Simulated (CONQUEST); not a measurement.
Zr2AlC:

```
Zr Al C
1.0
     3.31940    0.00000    0.00000
     0.00000    5.74938    0.00000
     0.00000    0.00000   14.58196
Zr Al C
8 4 4
Cartesian
  0.0000 3.8329 8.5561
  1.6597 0.9582 8.5561
  0.0000 1.9165 1.2651
  1.6597 4.7911 1.2651
  0.0000 1.9165 6.0259
  1.6597 4.7911 6.0259
  0.0000 3.8329 13.3169
  1.6597 0.9582 13.3169
  0.0000 1.9165 10.9365
  1.6597 4.7911 10.9365
  0.0000 3.8329 3.6455
  1.6597 0.9582 3.6455
  0.0000 0.0000 7.2910
  1.6597 2.8747 7.2910
  0.0000 0.0000 0.0000
  1.6597 2.8747 0.0000
```

The cell comes from a database or a generator and needn't be the stable form of this composition.

```yaml
Program: CONQUEST 1.3
Task: single point
Functional: PBE
Potentials_or_basis: PseudoDojo NC PBE, DZP, grid cutoff 120 Ha
k_mesh: 8 × 5 × 2
Occupations: fermi-dirac, width 0.05 eV
Spin: no spin polarisation
```

On this cell: pressure 1.9 GPa; largest force 0.106 eV/Å; band gap on the k mesh none (metal or under the smearing width).

The same run follows on a disturbed copy (atoms moved at random, drawn with an rms of 0.05 Å):

```xyz
16
Lattice="3.3194 0.0000 0.0000 0.0000 5.7494 0.0000 0.0000 0.0000 14.5820" Properties=species:S:1:pos:R:3 pbc="T T T"
Zr    1.6155    0.9723    8.5618
Zr    3.2752    3.8469    8.5618
Zr    0.0074    1.8984    1.2320
Zr    1.6671    4.7731    1.2320
Zr    1.6052    4.7777    5.9709
Zr    3.2649    1.9030    5.9709
Zr    0.0466    3.8290   13.3137
Zr    1.7063    0.9543   13.3137
Al    1.6174    4.7537   10.9186
Al    3.2771    1.8790   10.9186
Al    1.6046    0.9289    3.6313
Al    3.2643    3.8035    3.6313
C     0.0072    0.0219    7.2525
C     1.6669    2.8965    7.2525
C     0.0295    5.7484   14.5773
C     1.6892    2.8737   14.5773
```

**Question.** What does the disturbed cell give?

**Answer.** The energy (extrapolated to zero smearing) moves by +8.5 meV/atom; pressure 1.6 GPa; largest force 0.803 eV/Å; band gap on the k mesh none (metal or under the smearing width).

Forces in eV/Å, atoms in the order of the input:
```
Zr   0.318 -0.040 -0.599
Zr   0.318 -0.040 -0.599
Zr   0.170  0.142  0.566
Zr   0.170  0.142  0.566
Zr   0.405  0.230  0.497
Zr   0.405  0.230  0.497
Zr  -0.277 -0.037 -0.398
Zr  -0.277 -0.037 -0.398
Al   0.107  0.098  0.118
Al   0.107  0.098  0.118
Al   0.084  0.041 -0.207
Al   0.084  0.041 -0.207
C   -0.719 -0.305  0.187
C   -0.719 -0.305  0.187
C   -0.072 -0.158 -0.173
C   -0.072 -0.158 -0.173
```

Stress tensor (GPa, compression positive):
```
 1.86 -0.03  0.35
-0.03  1.63 -0.12
 0.35 -0.12  1.44
```

The forces don't sum to zero, so they hold noise of the program's grid.

Caveats: the box holds several primitive cells, so bands are folded and the points are those of the box's own zone; the basis of atomic orbitals isn't converged, which shifts pressures, moduli and gaps.

Run times: of two timed runs behind this (PBE single point), the shorter took 7.2 min of wall time and the longer 8.5 min, on one thread of Intel Xeon Platinum 8488C (Sapphire Rapids). Launch command: `OMP_NUM_THREADS=1 Conquest`. The hosts were shared with other jobs, which can slow a run.
